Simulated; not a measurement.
# PbF₂ + PbI₂ → 2 PbIF

All three solids are relaxed on PAW files, and every method takes those cells: PbIF in P4/nmm, a = 4.13 Å, b = 4.13 Å, c = 8.71 Å, α = 90.00°, β = 90.00°, γ = 90.00°, 6×6×3 k mesh, smearing 0.02 eV; PbF₂ in Fm-3m, a = 5.81 Å, b = 5.81 Å, c = 5.81 Å, α = 90.00°, β = 90.00°, γ = 90.00°, 8×8×8 k mesh, smearing 0.02 eV; PbI₂ in P-3m1, a = 4.47 Å, b = 4.47 Å, c = 6.79 Å, α = 90.00°, β = 90.00°, γ = 120.00°, 7×7×4 k mesh, smearing 0.02 eV.

The product's cell, then the reactants':

```
Pb I F
1.0
     4.12593    0.00000    0.00000
     0.00000    4.12593    0.00000
     0.00000    0.00000    8.71220
Pb I F
2 2 2
Direct
  0.50000 0.00000 0.16385
  0.00000 0.50000 0.83615
  0.50000 0.00000 0.66065
  0.00000 0.50000 0.33935
  0.00000 0.00000 0.00000
  0.50000 0.50000 0.00000
```

```yaml
crystal:
  lattice:
    - [0.00000, 2.90595, 2.90595]
    - [2.90595, 0.00000, 2.90595]
    - [2.90595, 2.90595, 0.00000]
  atoms:
    - { symbol: Pb, position: [0.00000, 0.00000, 0.00000] }
    - { symbol: F, position: [0.25000, 0.25000, 0.25000] }
    - { symbol: F, position: [0.75000, 0.75000, 0.75000] }
```

```xyz
3
Lattice="4.4667 0.0000 0.0000 -2.2334 3.8683 0.0000 0.0000 0.0000 6.7940" Properties=species:S:1:pos:R:3 pbc="T T T"
Pb    0.0000    0.0000    0.0000
I     0.0000    2.5789    1.8648
I     2.2334    1.2894    4.9292
```

Level of theory: DFT with LDA, scalar-relativistic, in the program; no spin polarisation. LAPW: all electrons, basis error target 0.5 meV/atom; PAW: frozen-core files, cutoff 420 eV.

Energies are at zero smearing and zero temperature. The structures come from databases; a reactant may be hypothetical or may itself decompose, and needn't be the lowest polymorph.

Spin–orbit coupling is left out, which matters for the heavy atoms. The PAW files were made under PBE.

(1) What is the reaction energy per atom of the product, by each method?

(2) How does the volume change, and what would pressure do?

Answers

(1) LAPW -20.3 meV/atom; PAW -20.1 meV/atom. The product is favoured against these reactants.

(2) It changes by -10.9 %, so pressure favours the product.

Timing: 6 timed runs behind this (inputs of 3 to 6 atoms) took 4.8 to 38 s of wall time each (median 11 s), on 2 threads of AMD EPYC 7B13 (Zen 3). Launch command: `dft run input.yaml --threads 2 --pin off --max-ram 5120MiB --backend cpu --events-out ev --progress --plain --runs-dir out`. The hosts were shared with other jobs. The program was a development build.
